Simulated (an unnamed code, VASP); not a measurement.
**CuNi: VASP beside the unnamed code**

```xyz
2
Lattice="1.2390 0.7153 4.0715 -1.2390 0.7153 4.0715 0.0000 -1.4307 4.0715" Properties=species:S:1:pos:R:3 pbc="T T T"
Cu    0.0000    0.0000    0.0000
Ni    0.0000    0.0000    6.1073
```

The cell comes from a database or a generator and needn't be the stable form of this composition.

Alike in both runs: task single point; functional RPBE; k mesh 12 × 12 × 12; occupations gaussian, width 0.1 eV; collinear spin, ferromagnetic start.

|  | VASP | unnamed code |
| --- | --- | --- |
| version | VASP 6.6.1 | unnamed code |
| potentials or method | VASP PAW PBE potentials, release 64 (Cu, Ni) | unnamed-code PAW |
| plane-wave cutoff (eV) | 520 | 420 |
| valence electrons in the cell | 21 | 37 |

The unnamed code gave:

```
gap on the k mesh at the Fermi level (eV)       : none
pressure (GPa)                                  : 14.0
largest component of the traceless stress (GPa) : 0.47
net moment per atom (μB)                        : 0.00
```

Question: Estimate VASP's values.

Answer: gap on the k mesh at the Fermi level (eV): none; pressure (GPa): 14.4; largest component of the traceless stress (GPa): 0.42; net moment per atom (μB): 0.00.

A gap of «none» marks a metal or a gap that the smearing closes. The two sets of potentials don't hold the same shells in valence.

Caveats: the PAW data sets were made with another functional, which shifts forces and pressure a little (VASP); the PAW data sets come from PBE, with cores solved anew for the run's functional, which leaves a small shift of forces and pressure (unnamed code); the starting moments weren't kept (unnamed code).

How long it took:

|  | VASP | unnamed code |
| --- | --- | --- |
| wall time | not given | 25 s |
| run on | 1 core | 2 threads |
| processor | Intel Xeon Platinum 8488C (Sapphire Rapids) | Intel Xeon Platinum 8259CL (Skylake/Cascade Lake) |
| launch command | `python run.py` | `dft run input.yaml --threads 2 --pin off --max-ram 5632MiB --backend cpu --events-out ev --progress --plain --runs-dir out` |

Each run was timed once on a host shared with other jobs, which can slow it. A run may also have computed things that aren't shown. The unnamed code was a development build.
